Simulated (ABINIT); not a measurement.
Runs of ABINIT 10.8.3 (patched build) on Ga. The structure is monoclinic, space group P2_1/m (No. 11). Conventional cell: a = 2.778 Å, b = 3.282 Å, c = 4.210 Å, α = 90.00°, β = 108.61°, γ = 90.00°. Ga (site symmetry m) is surrounded by 8 Ga at 2.71 to 2.84 Å. This isn't the form of Ga at room conditions, which is orthorhombic.

```csv
level,cell,k mesh,cutoff (eV),fine-grid cutoff,mesh quality,gap on the mesh (eV),pressure (GPa),relaxed volume (Å³/atom)
PBEsol,relaxed to 20 GPa,8 × 6 × 6,463,925.187 eV,not flagged,none,20.0,-
PBEsol,relaxed to 10 GPa,8 × 6 × 6,463,925.187 eV,not flagged,none,10.0,-
PBEsol,relaxed,8 × 6 × 6,463,925.187 eV,not flagged,none,0.0,(a)
LDA,relaxed,6 × 5 × 5,544,1088.46 eV,coarse,none,0.0,17.39
```

Alike in all rows: task relaxation of cell and atoms; potentials or basis JTH PAW PBE v2.0; no spin polarisation; smearing fermi-dirac 0.05 eV.

Task: Estimate the missing entries.

Result: (a) 17.97.

Caveats: some runs use coarse meshes; the PAW data sets were made with another functional, which shifts forces and pressure a little; the volume moved by over 15 % (some runs).

A k mesh can miss the band edges, and the runs leave out spin-orbit coupling on Ga.

A gap of «none» marks a metal or a gap under the smearing width.

Runs at the PBE level aren't shown here.

Wall times with 2 atoms in the input: LDA cell relaxation, 6.3 min on one thread of Arm Neoverse V2; PBEsol cell relaxation (3 runs), 12 to 14 min each on one thread of AMD EPYC 7R43 (Zen 3). Launch command: `abinit run.abi > log 2>&1`. The times give a sense of scale, and aren't a controlled comparison. The hosts were shared, so the times are rough.
